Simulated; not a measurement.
Ta2Se under changes of volume

One of the cells (18.665 Å³/atom); the others are scaled copies at fixed shape and fractional positions:

```
CELL_PARAMETERS angstrom
3.37500 0.00000 0.00000
0.00000 3.37500 0.00000
0.00000 0.00000 9.83200
ATOMIC_POSITIONS crystal
Ta 0.00000 0.50000 0.92240
Ta 0.50000 0.00000 0.07760
Ta 0.00000 0.50000 0.24470
Ta 0.50000 0.00000 0.75530
Se 0.00000 0.50000 0.63350
Se 0.50000 0.00000 0.36650
```

```yaml
Program: an electronic-structure code
Functional: PBEsol
Potentials_or_basis: all-electron LAPW, scalar-relativistic
Cutoff: 274 eV (chosen from the basis error)
Basis_error_allowed: 0.001 eV/atom
k_mesh: 8 × 8 × 3
Occupations: fermi-dirac, width 0.05 eV
Spin: no spin polarisation
```

```tsv
volume (Å³/atom)	energy over the lowest point (meV/atom)	pressure (GPa)	largest force (eV/Å)
17.546	21.22	8.8	0.551
17.919	5.85	4.5	0.309
18.292	0.00	0.6	0.158
18.665	2.71	-2.9	0.171
19.039	13.14	-6.0	0.306
19.412	?	?	?
19.785	54.08	-11.4	0.639
```

What does the run at 19.412 Å³/atom give?

Energy over the lowest point 30.48 meV/atom; pressure -8.8 GPa; largest force 0.479 eV/Å.

Worked out: A Birch-Murnaghan fit of order 3 (a polynomial in V^(-2/3)) to the other rows has its minimum at 18.35 Å³/atom with B0 = V·E''(V) = 177 GPa and B' = 4.2 at fixed shape and positions, which overstates the stiffness. It gives 30.49 meV/atom at 19.412 Å³/atom, against the run's 30.48, and -dE/dV = -8.8 GPa, against -8.8.

Energies are extrapolated to zero smearing.

The runs don't all hold the same shells in valence.

Cost: 7 timed runs behind this (PBEsol single point; inputs of 6 atoms) took 60 to 80 s of wall time each (median 72 s), on 4 threads of Arm Neoverse N1. Launch command: `dft run input.yaml --threads 4 --pin off --max-ram 12288MiB --backend cpu --events-out ev --progress --plain --runs-dir out`. The hosts were shared, and the program was a development build.
